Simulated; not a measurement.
TlI under changes of volume

One of the cells (36.991 Å³/atom); the others are scaled copies at fixed shape and fractional positions:

```xyz
2
Lattice="4.1980 0.0000 0.0000 0.0000 4.1980 0.0000 0.0000 0.0000 4.1980" Properties=species:S:1:pos:R:3 pbc="T T T"
Tl    0.0000    0.0000    0.0000
I     2.0990    2.0990    2.0990
```

* Program: an electronic-structure code
* Functional: PBE
* Potentials or basis: built-in PAW
* Cutoff: 420 eV (not typed: the program's choice for these potentials)
* k mesh: 6 × 6 × 6
* Occupations: fermi-dirac, width 0.05 eV
* Spin: no spin polarisation

```tsv
volume (Å³/atom)	energy over the lowest point (meV/atom)	pressure (GPa)	gap on the mesh (eV)
34.772	35.75	2.8	1.38
35.511	24.08	2.2	1.47
36.251	15.06	1.7	1.54
36.991	?	?	?
37.731	3.80	0.8	1.68
38.471	1.07	0.4	1.75
39.211	0.00	0.1	1.81
```

Question: What does the run at 36.991 Å³/atom give?

Answer: Energy over the lowest point 8.38 meV/atom; pressure 1.2 GPa; gap on the mesh 1.62 eV.

Worked out: A Birch-Murnaghan fit of order 3 (a polynomial in V^(-2/3)) to the other rows has its minimum at 39.37 Å³/atom, just outside them, with B0 = V·E''(V) = 16.5 GPa and B' = 5.3. It gives 8.38 meV/atom at 36.991 Å³/atom, against the run's 8.38, and -dE/dV = 1.2 GPa, against 1.2. A straight line through the other rows of the gap, of slope 3.55 eV per unit of ln V, gives 1.61 eV, against the run's 1.62.

Energies are extrapolated to zero smearing.

Caveats: spin-orbit coupling is left out, which as a rule narrows the gap of such compounds by several tenths of an eV.

A mesh can miss the band edges.

Time and hardware: 7 timed runs behind this (PBE single point; inputs of 2 atoms) took 1.3 to 1.6 s of wall time each (median 1.4 s), on one thread of Intel Xeon at 2.3 GHz. Launch command: `dft run input.yaml --threads 1 --pin off --max-ram 3584MiB --backend cpu --events-out ev --progress --plain --runs-dir out`. The hosts were shared with other jobs. The program was a development build.
